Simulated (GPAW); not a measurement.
## BP: equation of state with r2SCAN

BP:

```xyz
2
Lattice="0.0000 2.2690 2.2690 2.2690 0.0000 2.2690 2.2690 2.2690 0.0000" Properties=species:S:1:pos:R:3 pbc="T T T"
P     3.4035    3.4035    3.4035
B     0.0000    0.0000    0.0000
```

| Item | Value |
| --- | --- |
| Program | GPAW 26.7.0 |
| Task | equation of state |
| Functional | r2SCAN |
| Potentials or basis | GPAW PAW data sets (gpaw-data 1.2.1) |
| Cutoff | 800 eV |
| Basis | pw |
| k mesh | 10 × 10 × 10 |
| Occupations | fermi-dirac, width 0.05 eV |
| Spin | no spin polarisation |

```
Equilibrium volume : 11.70 Å³/atom (rough: see the caveat)
Bulk modulus       : 169 GPa (rough)
```

Energy against volume, from the lowest point:
| volume (Å³/atom) | energy (meV/atom) |
| --- | --- |
| 10.981 | 25.60 |
| 11.214 | 11.24 |
| 11.448 | 2.88 |
| 11.682 | 0.00 |
| 11.915 | 2.09 |
| 12.149 | 8.68 |
| 12.383 | 19.39 |

It took 4.4 min on 1 thread of Arm Neoverse V2, on a shared host, peak memory 0.52 GiB.

Caveat: the PAW data sets were made with another functional, which shifts forces and pressure a little.
